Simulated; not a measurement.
KWSbO6 (Ima2) from a database of computed structures at its r2SCAN geometry, run in a plane-wave code at 3 levels of theory. No magnetic order and no zero-point or thermal motion.

The PBE+SOC input:
```yaml
crystal:
  lattice:
    - [-3.5950351181, 5.0497732568, 3.7691894598]
    - [3.5950351181, -5.0497732568, 3.7691894598]
    - [3.5950351181, 5.0497732568, -3.7691894598]
  atoms:
    - { symbol: K, position: [0.4419550126, 0.8479456774, 0.0940093352] }
    - { symbol: K, position: [0.7539363423, 0.3479456774, 0.9059906648] }
    - { symbol: Sb, position: [-0.0084184862, 0.4915815138, 0.5] }
    - { symbol: Sb, position: [-0.0084184862, -0.0084184862, 0.0] }
    - { symbol: W, position: [0.0357222151, 0.024186079, 0.5115361361] }
    - { symbol: W, position: [0.5126499429, 0.524186079, 0.4884638639] }
    - { symbol: O, position: [0.9068587988, 0.2346265144, 0.1722322845] }
    - { symbol: O, position: [0.3144791705, 0.2448838155, 0.569595355] }
    - { symbol: O, position: [0.3070096942, 0.2415402292, 0.1916814488] }
    - { symbol: O, position: [0.9329785843, 0.2394949383, 0.5645660973] }
    - { symbol: O, position: [0.9329785843, 0.868412487, 0.193483646] }
    - { symbol: O, position: [0.3070096942, 0.6153282454, 0.565469465] }
    - { symbol: O, position: [0.0623942299, 0.7346265144, 0.8277677155] }
    - { symbol: O, position: [0.6752884606, 0.7448838155, 0.430404645] }
    - { symbol: O, position: [0.6749288409, 0.7394949383, 0.806516354] }
    - { symbol: O, position: [0.0498587804, 0.7415402292, 0.434530535] }
    - { symbol: O, position: [0.0498587804, 0.1153282454, 0.8083185512] }
    - { symbol: O, position: [0.6749288409, 0.368412487, 0.4354339027] }
kpoints:
  mp_grid: { grid: [6, 6, 6] }
  band_path:
    path:
      - [0.0, 0.0, 0.0]
      - [0.5, -0.5, 0.5]
      - [0.3767075597, -0.3767075597, 0.6232924403]
      - [-0.3767075597, 0.3767075597, 0.3767075597]
      - [0.3892811002, 0.3892811002, -0.3892811002]
      - [0.6107188998, -0.3892811002, 0.3892811002]
      - [0.0, 0.5, 0.0]
      - [0.25, 0.25, 0.25]
      - [0.5, 0.0, 0.0]
      - [0.28125, -0.28125, -0.28125]
      - [-0.1883537799, 0.1883537799, 0.1883537799]
    npoints: 1
hamiltonian:
  xc: pbe
scf:
  occupations: { method: fixed }
  n_extra_bands: 16
magnetization:
  noncollinear: true
  spin_orbit: true
output:
  forces: true
  stress: true
  eigenvalues: true
```

Main results, then, where recorded, the levels near the gap in eV from the Fermi energy (columns number the bands from 0), one row a point of the path (Γ, X, F₀, Σ₀, Λ₀, G₀, R, W, S, Σ₀–Γ (0.25), Σ₀–Γ (0.50)):
```
Crystal: 18 atoms, lattice volume = 273.705 Å³
Symmetry: 4 space group operations + 4 with time reversal
Magnetic group: BNS 46.242 (UNI 340)
```
```
Basis set: ecut = 420 eV, 5313 PW (Γ)
k-points: 46 of 216 (time reversal used)
SCF 1 converged in 13 iterations: F = -43681.521958 eV  dr2 = 2.21e-8
Free energy (F): -43681.521958 eV
Fermi energy:    5.526330 eV
--- Forces (eV/Å), atoms counted from 1 ---
  atom   1  K       0.00000      0.02663    -0.04937
  atom   2  K       0.00000    -0.02663    -0.04937
  atom   3  Sb      0.00000      0.00000      0.03027
  atom   4  Sb      0.00000      0.00000      0.03027
  atom   5  W       0.00000    -0.07404    -0.29137
  atom   6  W       0.00000      0.07404    -0.29137
  atom   7  O       0.00000    -0.44404    -0.02022
  atom   8  O       0.00000      0.26691      0.43184
  atom   9  O     -0.17279      0.06966      0.22987
  atom  10  O       0.17186      0.05580    -0.28043
  atom  11  O     -0.17186      0.05580    -0.28043
  atom  12  O       0.17279      0.06966      0.22987
  atom  13  O       0.00000      0.44404    -0.02022
  atom  14  O       0.00000    -0.26691      0.43184
  atom  15  O       0.17186    -0.05580    -0.28043
  atom  16  O     -0.17279    -0.06966      0.22987
  atom  17  O       0.17279    -0.06966      0.22987
  atom  18  O     -0.17186    -0.05580    -0.28043
--- Stress (GPa, compression-positive) ---
        5.041540       0.000000       0.000000
        0.000000       5.039892       0.000000
        0.000000       0.000000       5.136913
  P = ⅓ Tr σ = 5.0728 GPa (50.728 kbar)
```

PBE+SOC gives an indirect gap of 2.96 eV, from Σ₀–Γ (0.25 of the way from Σ₀) to Γ; the least direct gap is 3.12 eV at Σ₀–Γ (0.50 of the way from Σ₀).

r2SCAN. Against the first input these blocks differ (the band path and keys that only write files left aside):
```yaml
hamiltonian:
  xc: r2scan
scf:
  occupations: { method: fixed }
  n_extra_bands: 8
```
(magnetization left out)

```
Basis set: ecut = 500 eV, 6939 PW (Γ)
k-points: 46 of 216 (time reversal used)
SCF 1 converged in 9 iterations: F = -43706.852042 eV  dr2 = 8.59e-8
Free energy (F): -43706.852042 eV
Fermi energy:    5.097172 eV
--- Forces (eV/Å), atoms counted from 1 ---
  atom   1  K       0.00000    -0.00010    -0.00013
  atom   2  K       0.00000      0.00010    -0.00013
  atom   3  Sb      0.00000      0.00000    -0.00168
  atom   4  Sb      0.00000      0.00000    -0.00168
  atom   5  W       0.00000      0.00157    -0.00168
  atom   6  W       0.00000    -0.00157    -0.00168
  atom   7  O       0.00000    -0.00019      0.00075
  atom   8  O       0.00000    -0.00004      0.00102
  atom   9  O       0.00043      0.00040      0.00074
  atom  10  O       0.00009    -0.00044      0.00016
  atom  11  O     -0.00009    -0.00044      0.00016
  atom  12  O     -0.00043      0.00040      0.00074
  atom  13  O       0.00000      0.00019      0.00075
  atom  14  O       0.00000      0.00004      0.00102
  atom  15  O       0.00009      0.00044      0.00016
  atom  16  O       0.00043    -0.00040      0.00074
  atom  17  O     -0.00043    -0.00040      0.00074
  atom  18  O     -0.00009      0.00044      0.00016
--- Stress (GPa, compression-positive) ---
        0.011324       0.000000       0.000000
        0.000000       0.010299       0.000000
        0.000000       0.000000       0.014971
  P = ⅓ Tr σ = 0.0122 GPa (0.122 kbar)
```
```tsv
band_70	band_71	band_72	band_73	band_74	band_75	band_76
-0.751	-0.691	-0.487	-0.338	3.447	4.430	4.433
-0.303	-0.291	-0.121	-0.075	3.878	4.049	4.093
-0.446	-0.326	-0.084	-0.026	3.752	4.144	4.194
-0.446	-0.326	-0.084	-0.026	3.752	4.144	4.194
-0.365	-0.351	-0.146	-0.103	3.945	3.955	4.146
-0.365	-0.351	-0.146	-0.103	3.945	3.955	4.146
-0.414	-0.414	-0.117	-0.117	3.895	3.895	4.473
-0.479	-0.479	-0.098	-0.098	3.879	3.879	4.394
-0.542	-0.378	-0.246	-0.162	3.865	4.008	4.499
-0.488	-0.308	-0.132	0.015	3.661	4.281	4.305
-0.637	-0.380	-0.210	-0.034	3.592	4.369	4.372
```

The r2SCAN gap is indirect, 3.43 eV (Σ₀–Γ (0.25 of the way from Σ₀) to Γ), below the direct gap of 3.63 eV at Σ₀–Γ (0.50 of the way from Σ₀). The mean stress is close to zero (0.01 GPa).

HSE06. Against the first input these blocks differ (the band path and keys that only write files left aside):
```yaml
kpoints:
  mp_grid: { grid: [4, 4, 4] }
hamiltonian:
  xc: hse06
scf:
  occupations: { method: fixed }
  n_extra_bands: 8
```
(magnetization left out)

```
Basis set: ecut = 420 eV, 5313 PW (Γ)
k-points: 18 of 64 (time reversal used)
SCF 1 stopped early in 5 iterations: F = -43627.525925 eV  dr2 = 5.27e-5
Exchange kernel: α = 0.2500, screened, ω = 0.2079 Å⁻¹, Wigner–Seitz truncation, v(0) = 1046.9220 eV·Å³, q-mesh 4×4×4
SCF 2 stopped early in 7 iterations: F = -43636.515274 eV  dr2 = 7.01e-6
hybrid outer 1: dexx = +7.238e-2 eV, tail = 2.69e-4 eV
SCF 3 converged in 7 iterations: F = -43636.513694 eV  dr2 = 6.68e-10
hybrid outer 2: dexx = +5.059e-6 eV, tail = 8.13e-8 eV, Δε = 3.27e-3 eV, ΔF = 1.70e-2 eV/Å
SCF 4 converged in 2 iterations: F = -43636.513693 eV  dr2 = 7.92e-10
hybrid outer 3: dexx = +3.573e-9 eV, tail = 1.72e-9 eV, Δε = 5.00e-5 eV, ΔF = 1.86e-4 eV/Å
Free energy (F): -43636.513693 eV
Fermi energy:    4.334685 eV
--- Forces (eV/Å), atoms counted from 1 ---
  atom   1  K       0.00000      0.00263    -0.01212
  atom   2  K       0.00000    -0.00263    -0.01212
  atom   3  Sb      0.00000      0.00000      0.01765
  atom   4  Sb      0.00000      0.00000      0.01765
  atom   5  W       0.00000      0.12395      0.22212
  atom   6  W       0.00000    -0.12395      0.22212
  atom   7  O       0.00000      0.14958      0.01835
  atom   8  O       0.00000    -0.17942    -0.41410
  atom   9  O       0.21368      0.09352      0.03080
  atom  10  O     -0.17314      0.10816      0.05328
  atom  11  O       0.17314      0.10816      0.05328
  atom  12  O     -0.21368      0.09352      0.03080
  atom  13  O       0.00000    -0.14958      0.01835
  atom  14  O       0.00000      0.17942    -0.41410
  atom  15  O     -0.17314    -0.10816      0.05328
  atom  16  O       0.21368    -0.09352      0.03080
  atom  17  O     -0.21368    -0.09352      0.03080
  atom  18  O       0.17314    -0.10816      0.05328
--- Stress (GPa, compression-positive) ---
       -1.555741       0.000000       0.000000
        0.000000      -1.480469       0.000000
        0.000000       0.000000      -1.459958
  P = ⅓ Tr σ = -1.4987 GPa (-14.987 kbar)
```
```tsv
band_70	band_71	band_72	band_73	band_74	band_75	band_76
-0.760	-0.740	-0.496	-0.356	4.453	5.538	5.562
-0.293	-0.284	-0.113	-0.108	4.966	5.135	5.175
-0.432	-0.319	-0.074	-0.046	4.818	5.235	5.305
-0.432	-0.319	-0.074	-0.046	4.818	5.235	5.305
-0.358	-0.344	-0.188	-0.095	5.026	5.047	5.233
-0.358	-0.344	-0.188	-0.095	5.026	5.047	5.233
-0.423	-0.423	-0.141	-0.141	4.965	4.965	5.596
-0.488	-0.488	-0.110	-0.110	4.946	4.946	5.510
-0.544	-0.391	-0.261	-0.190	4.921	5.104	5.618
-0.485	-0.344	-0.131	0.003	4.709	5.405	5.408
-0.628	-0.415	-0.234	-0.046	4.622	5.474	5.501
```

HSE06 gives an indirect gap of 4.45 eV, from Σ₀–Γ (0.25 of the way from Σ₀) to Γ; the least direct gap is 4.67 eV at Σ₀–Γ (0.50 of the way from Σ₀). With the atoms held, the mean pressure is -1.5 GPa (compression positive). (The program warns that its thresholds are loose for a hybrid's stress.)

Small level splittings and stresses of the hybrids carry the error of their coarser meshes.

Totals of different functionals, or with and without spin-orbit coupling, can't be compared.

Only the levels marked +SOC include spin-orbit coupling.

Cost: 6 timed runs behind this (inputs of 18 atoms) took 5.4 s to 2.1 min of wall time each (median 22 s), on one NVIDIA H100 GPU, with 4 threads of AMD EPYC 7R13 (Zen 3). Of these: r2SCAN single point, 5.4 s; PBE band structure, 9.5 s; r2SCAN relaxation, 22 s; PBE relaxation, 38 s; HSE06 single point, 2.1 min. Each time covers all that its run computed. The hosts were shared with other jobs. The program was a development build.
